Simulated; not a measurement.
# TiSi (Amm2): settings compared, part 2 of 2

## 6. Relaxation of cell and atoms, PBE+D4

Input file input.yaml:

```yaml
crystal:
  lattice:
    - [3.798949, 0.0, 0.0]
    - [0.0, 1.806697, 2.139481]
    - [0.0, -1.806697, 2.139481]
  atoms:
    - { symbol: Ti, position: [0.0, 0.044836, 0.044836] }
    - { symbol: Si, position: [0.5, 0.556664, 0.556664] }
hamiltonian:
  xc: pbe
  pseudopotentials: { kind: paw }
  dispersion: d4
kpoints:
  mp_grid: { grid: [7, 10, 10] }
scf:
  occupations: { method: fermi_dirac, width: 0.05 }
output:
  forces: true
  stress: true
  eigenvalues: true
relax:
  f_tol: 0.01
  max_steps: 40
  cell: { stress_tol: 0.05 }
```

Potentials or basis: built-in PAW.

Command:

```bash
$ dft run input.yaml --threads 2 --pin off --max-ram 5632MiB --backend cpu --events-out ev --progress --plain --runs-dir out
```

The log of the run:

```text
Warning: RAYON_NUM_THREADS=2 ignored (pool sized by the plan → 2); use --threads N
Engine: dft, aarch64-unknown-linux-gnu
Pseudopotentials: kind: paw
Pseudopotential: Ti, paw, valence charge 12, recommended cutoff 420 eV (normal), Ti.paw
Pseudopotential: Si, paw, valence charge 4, recommended cutoff 420 eV (normal), Si.paw
Functional definition: PBE
  parameter kappa = 0.804
  parameter beta = 0.06672455060314922
  exchange = pbe_x(kappa = kappa, mu = beta*pi^2/3)
  correlation = pbe_c(beta = beta)
Crystal: 2 atoms, lattice volume = 29.369 Å³
Basis set: ecut = 420 eV, 573 PW (Γ), exchange–correlation on 54×40×40 points (8 copies of the dense FFT grid, shifted against one another)
Bands: 12, of which v1, the nominal top of the filled ones, is band 8 counted from 1 (7 counted from 0)
Symmetry: 4 space group operations
Space group: Amm2 (ITA 38), of the structure as read, at distance tolerance 3.1e-5 Å
k-points: 124 of 700 (time reversal used)
Non-local potential: Ti, projectors of the file, l = 0: 3, l = 1: 2, l = 2: 3, l = 3: 1
Non-local potential: Si, projectors of the file, l = 0: 2, l = 1: 2, l = 2: 2
PAW form: soft (Blöchl's): semilocal exchange-correlation on the pseudo side does not see the compensation charge
PAW one-centre angular grid: Ti, 590 points (default); XC on 64 Gauss nodes
PAW one-centre angular grid: Si, 110 points (default); XC on 64 Gauss nodes
Initial density: superposition of atomic densities (neutral atoms: chi_scale 0, normalization atom), corrected by the library's trained network
Initial wavefunctions: pseudopotential atomic-orbital guess
Functional: x = pbe(κ = 0.804, μ = 0.2195149727645171), c = pbe(β = 0.06672455060314922)
SCF iter   1: F=—  HF=-3137.234486 eV  |F-HF|=—  |Δ(HF+E_count)|=         —  Δρ=4.38e-3  dr2=4.41e-3  ethr=1.77e-3  ⟨swp⟩=5.0  Hψ=8051  notcnv=0
preconditioner: auto → none  [metal: Δε(μ)=0.004 eV  Ē_g=6.185 eV  σ=0.050 eV  W_gap=0.02  n_scr=6 (ndim 8)  ℏωp=19.4 eV  f_vac=0.000  D(μ)=1.00/eV (n_scr^D=6)  sad-step TF]
SCF iter   2: F=—  HF=-3137.233672 eV  |F-HF|=—  |Δ(HF+E_count)|=   8.14e-4  Δρ=2.47e-3  dr2=1.72e-3  ethr=2.75e-5  ⟨swp⟩=1.0  Hψ=2489  notcnv=0
SCF iter   3: F=—  HF=-3137.233459 eV  |F-HF|=—  |Δ(HF+E_count)|=   2.13e-4  Δρ=2.60e-4  dr2=3.64e-5  ethr=1.08e-5  ⟨swp⟩=2.2  Hψ=1936  notcnv=0
SCF iter   4: F=—  HF=-3137.233411 eV  |F-HF|=—  |Δ(HF+E_count)|=   4.79e-5  Δρ=6.50e-5  dr2=8.79e-7  ethr=2.28e-7  ⟨swp⟩=2.0  Hψ=1964  notcnv=0
[... 86 lines left out ...]
SCF 7 converged in 6 iterations: F = -3137.248664 eV  dr2 = 5.81e-14
relax step   7: F+E_penalty+E_count = -3137.24866383 eV  Δ(F+E_penalty+E_count) = +1.620e-4 eV  max|allowed force component| = 2.700e-5 eV/Å  Δτ_max = 0.0000 Å  P = +0.003 GPa  Ω = 28.400 Å³  stress off target by 5.29e-3 GPa  SCF on the basis re-selected at this cell (its energy is not comparable with the rows above)  (6 SCF iters)
basis re-selected at this cell: Δ(F+E_penalty+E_count) = +1.620e-4 eV, ΔP = +0.001 GPa vs the last step (what re-selecting the basis moved, of the pressure what is left beyond the Pulay correction that the steps carried, after the strain that the cell walked since its last selection, with what the two solves' SCF thresholds leave and, on support functions, any second-order correction that the steps lacked; it is no measure of the basis error at this ecutwfc). This SCF's stress stands 5.29e-3 GPa from its target on what of the cell is left free (relax.cell.stress_tol is 5.00e-2 GPa) and its largest allowed force component is 2.70e-5 eV/Å (relax.f_tol is 1.00e-2 eV/Å): within both
SCF converged after 6 iterations
Free energy (F): -3137.248664 eV
Harris-Foulkes:  -3137.248664 eV  (|F-HF|=0.00e0)
Internal energy: -3137.239845 eV  (E = F + TS)
E sigma→0 (E₀):  -3137.244254 eV
Entropy (-TS):   -0.008819 eV (-4.409 meV/atom)
Fermi energy:    13.824016 eV
--- Per-component energies (eV) ---
  E_band       = -120.991181
  E_kinetic    = 318.210641
  E_local      = -945.447909  (includes V_loc(G=0)·N_el)
  E_nonlocal   = 33.964290
  E_hartree    = 409.425990
  E_xc         = -155.244234
  E_vxc        = -172.220999  (∫ρ·V_xc dr)
  E_paw        = -1560.939248  (= ΣΔE_a)
  E_vpaw       = -174.349328  (= ΣTr[D̂ρ^β])
  E_aug_tail   = 0.000142  (compensation charges beyond the density's cutoff)
  E_ewald      = -1236.499319
  E_disp       = -0.710199  (pairwise vdW)
  E_smearing   = -0.008819  (= −TS)
  E_closure    = 0.000000  (closes the sum)
  Σ components = -3137.248664   (vs F -3137.248664, Δ=0.00e0)
--- Forces (eV/Å), atoms counted from 1 ---
  atom   1  Ti     0.00000000    -0.00000000     0.00002699
  atom   2  Si    -0.00000000     0.00000000    -0.00002700
  max |Σ_I F_I| component: 3.23e-9 eV/Å
--- Stress (GPa, compression-positive) ---
        0.001733       0.000000       0.000000
        0.000000       0.001160       0.000000
        0.000000       0.000000       0.005295
  P = ⅓ Tr σ = 0.0027 GPa (0.027 kbar)
--- Band table (eV; the first three rows and the last of 124) ---
  k-point 0: bands = ["-42.7740", "-19.1989", "-18.7486", "-18.6329", "1.9110", "11.3287", "12.0294", "12.6368", "15.6084", "16.2723", "16.9456", "19.3145"]
  k-point 1: bands = ["-42.7661", "-19.1910", "-18.7846", "-18.6552", "2.1180", "11.4935", "11.8968", "12.6380", "15.7796", "16.3097", "16.7010", "18.0972"]
  k-point 2: bands = ["-42.7455", "-19.1703", "-18.9246", "-18.6658", "2.7282", "11.5753", "11.7837", "12.3831", "16.0785", "16.2485", "16.5173", "16.5959"]
  k-point 123: bands = ["-42.6134", "-19.2563", "-19.1786", "-19.0705", "8.9437", "9.6518", "10.4203", "11.2352", "15.4493", "16.1951", "17.1072", "18.0479"]
--- Relaxed structure (6 steps of the walk, 6 accepted, 1 SCFs on fresh bases) ---
  F+E_penalty+E_count = -3137.24866383 eV   max|allowed force component| = 2.700e-5 eV/Å   (the final SCF, on the basis selected at the relaxed cell)
  cell:  # Å, volume = 28.4001 Å³
    - [3.798514428148177, 9.447466060689154e-19, 6.0395300825776076e-18]
    - [3.850625717678261e-18, 1.798603116176539, 2.0784529185403464]
    - [2.952024099733461e-18, -1.798603116176539, 2.0784529185403464]
  atoms:
    - { symbol: Ti, position: [-3.696138004937289e-19, 0.05074743580622387, 0.05074743580622387] }
    - { symbol: Si, position: [0.49999999999999994, 0.5507525641937762, 0.5507525641937762] }
```

Wall time 20 s (2 threads of Arm Neoverse V2, shared host); peak memory 0.37 GiB.

What came out:

| Item | Value |
| --- | --- |
| Free energy | -3137.2487 eV |
| Relaxed volume | 14.20 Å³/atom |
| Relaxed cell | a = 3.799 Å, b = 2.749 Å, c = 2.749 Å, α = 81.74°, β = 90.00°, γ = 90.00° |
| Space group after relaxing (to 0.05 Å) | Cmmm (No. 65) |
| Energy gained by relaxing | 7.6 meV/atom |
| Ionic steps | 7 |
| Pressure after relaxing | 0.0 GPa |
| Band gap on the k mesh | none (metal or under the smearing width) |

Step by step:
```csv
step,energy change (eV),largest force (eV/Å),volume (Å³)
1,0.0000,0.0440,29.37
2,-0.0136,0.0402,28.27
3,-0.0148,0.0290,28.40
4,-0.0151,0.0012,28.43
5,-0.0154,0.0023,28.39
6,-0.0154,0.0000,28.40
7,-0.0153,0.0000,28.40
```

Final structure:
```cif
data_structure
_symmetry_space_group_name_H-M 'P 1'
_symmetry_Int_Tables_number 1
_cell_length_a 3.7985
_cell_length_b 2.7486
_cell_length_c 2.7486
_cell_angle_alpha 81.743
_cell_angle_beta 90.000
_cell_angle_gamma 90.000
_cell_volume 28.40
loop_
_atom_site_label
_atom_site_type_symbol
_atom_site_fract_x
_atom_site_fract_y
_atom_site_fract_z
_atom_site_occupancy
Ti1 Ti 0.00000 0.05075 0.05075 1
Si1 Si 0.50000 0.55075 0.55075 1
```

Caveat: the plane-wave basis is chosen anew once the cell has moved, so the energies of steps on either side of that aren't comparable; pairwise dispersion overbinds metals, which lowers pressure and volume.

## 7. Overview

```csv
task,level,cell,smearing,gap on the mesh (eV),pressure (GPa),relaxed volume (Å³/atom),largest force (eV/Å)
single point,PBE,as given,gaussian 0.026 eV,none,-0.1,-,0.05
single point,PBE,as given,gaussian 0.027 eV,none,-0.1,-,0.05
single point,PBE,as given,gaussian 0.028 eV,none,-0.1,-,0.05
relaxation of cell and atoms,PBE+D3(BJ),relaxed,fermi-dirac 0.05 eV,none,0.0,13.88,-
relaxation of cell and atoms,PBE+D4,relaxed,fermi-dirac 0.05 eV,none,0.0,14.20,-
```

Alike in all rows: potentials or basis built-in PAW; no spin polarisation; k mesh 7 × 10 × 10; cutoff (eV) 420.

Every run on the cell as given and a fine mesh finds a metal.

Caveats: the plane-wave basis is chosen anew once the cell has moved, so the energies of steps on either side of that aren't comparable (some runs); pairwise dispersion overbinds metals, which lowers pressure and volume (some runs).

Total energies depend on the potentials used, so only differences within one code and one set of settings carry meaning.
